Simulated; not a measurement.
# ZnF2 with sulfur replacing F: Gradients around a point defect

Defect: sulfur replacing F, cell charge -1, 36 atoms; a supercell of ZnF2 (rutile type, P4_2/mnm) built from a Materials Project structure (computed, not necessarily an observed phase), with the ions relaxed around the defect (PBE).

Space group Pmm2 (No. 25); a = 6.6510, b = 9.3987, c = 6.6510 Å.

```csv
site,Wyckoff,site symmetry,x,y,z
Zn1,2g,m..,0.0000,0.1747,0.4965
Zn2,1b,mm2,0.0000,0.5000,0.5087
Zn4,2h,m..,0.5000,0.1680,0.0010
Zn5,1d,mm2,0.5000,0.5000,0.9811
Zn7,1a,mm2,0.0000,0.0000,0.0223
Zn8,2g,m..,0.0000,0.3339,0.0033
Zn10,1c,mm2,0.5000,0.0000,0.4980
Zn11,2h,m..,0.5000,0.3350,0.4882
S,1a,mm2,0.0000,0.0000,0.7086
F14,2g,m..,0.0000,0.3410,0.7045
F16,1c,mm2,0.5000,0.0000,0.1920
F17,2h,m..,0.5000,0.3448,0.1884
F19,4i,1,0.6903,0.1722,0.4727
F20,2f,.m.,0.6966,0.5000,0.5046
F22,4i,1,0.2055,0.1807,0.0315
F23,2f,.m.,0.1973,0.5000,0.9979
F25,1a,mm2,0.0000,0.0000,0.2982
F26,2g,m..,0.0000,0.3401,0.3091
F28,1c,mm2,0.5000,0.0000,0.8001
F29,2h,m..,0.5000,0.3300,0.7935
```

One atom of each set is listed; the run and its k-mesh use a cell of 36 atoms with edges of 6.65, 6.65, 9.40 Å.

Level of theory: DFT, PBE, plane waves and PAW, scalar-relativistic, 420 eV cutoff, Γ-centred 3×3×2 k-points, Fermi–Dirac smearing 0.01 eV, cell charge -1.

Conventions: |V_zz| ≥ |V_yy| ≥ |V_xx|, η = (V_xx − V_yy)/V_zz, C_Q = eQV_zz/h.

Moments used: Q(33S) = -69.40 mb; Q(67Zn) = 122.0 mb. A dash for C_Q marks nuclei without such a moment.

The last gradient column comes from a run on the pure host: its own cell of 6 atoms at the same lattice, PBE, 7×7×11 k-points, ions relaxed with PBE. Small differences can come from the two k-meshes. Its pressure is 6 GPa.

Q: List the sites by distance from the defect with their parameters.

A: The run is not spin-polarised.

| site | atoms alike | distance (Å) | V_zz (10²¹ V/m²) | η | C_Q (MHz) | V_zz (η) in the pure host |
| --- | --- | --- | --- | --- | --- | --- |
| S | 1 | 0.00 | -10.77 | 0.30 | 18.1 | F -8.97 (0.42) |
| Zn7 | 1 | 2.09 | -13.16 | 0.13 | -38.8 | 2.11 (0.03) |
| Zn1 | 2 | 2.16 | -6.72 | 0.50 | -19.8 | 2.11 (0.03) |
| F25 | 1 | 2.73 | -8.38 | 0.56 | – | -8.97 (0.42) |
| F19 | 4 | 3.05 | -8.51 | 0.15 | – | -8.97 (0.42) |
| F22 | 4 | 3.06 | -8.67 | 0.94 | – | -8.97 (0.42) |
| F17 | 2 | 5.63 | -8.79 | 0.59 | – | -8.97 (0.42) |
| Zn5 | 1 | 6.04 | 1.39 | 0.82 | 4.09 | 2.11 (0.03) |

The nearest sites are listed, then the nearest (where missing) and the farthest of each element: 8 of 20 sites, with |V_zz| up to 9.67 on the others.

Against the pure host, among the host's own atoms, the gradient tensor moves most on Zn7 at 2.09 Å, by 12.14 along its most changed direction (V_zz from 2.11 to -13.16, now along another axis); on Zn5, the farthest listed (6.04 Å), it moves by 0.90. On Zn7 and Zn1 the largest value lies along another axis than in the host, so the two V_zz can't be compared directly.

The impurity has 3 Zn at 2.09–2.16 Å.

The defect repeats with the cell of 36 atoms, so it feels its images. F17 and Zn5 lie about as near to a second image as to the first, so V_zz and η there (zeros too) aren't those beside a lone defect. The relaxation keeps the site symmetry mm2 of the start, so the impurity can move only along its axis; a start off the site could end lower. A uniform background compensates the cell's charge. The cell keeps the host's lattice, and with the defect in it the PBE pressure is 11 GPa (in a charged cell this depends on the convention for the mean potential). Where η is near 1 the sign of V_zz means little.

Run times: of two timed runs behind this (inputs of 6 to 36 atoms), the shorter took 10 s of wall time and the longer 3.1 min, on one thread of Arm Neoverse V2 or Intel Xeon 6975P-C (Granite Rapids). Launch command: `dft run input.yaml --threads 1 --pin off --max-ram 3072MiB --backend cpu --events-out ev --progress --plain --runs-dir out`. The machines were shared, so the times are rough. The program was a development build.
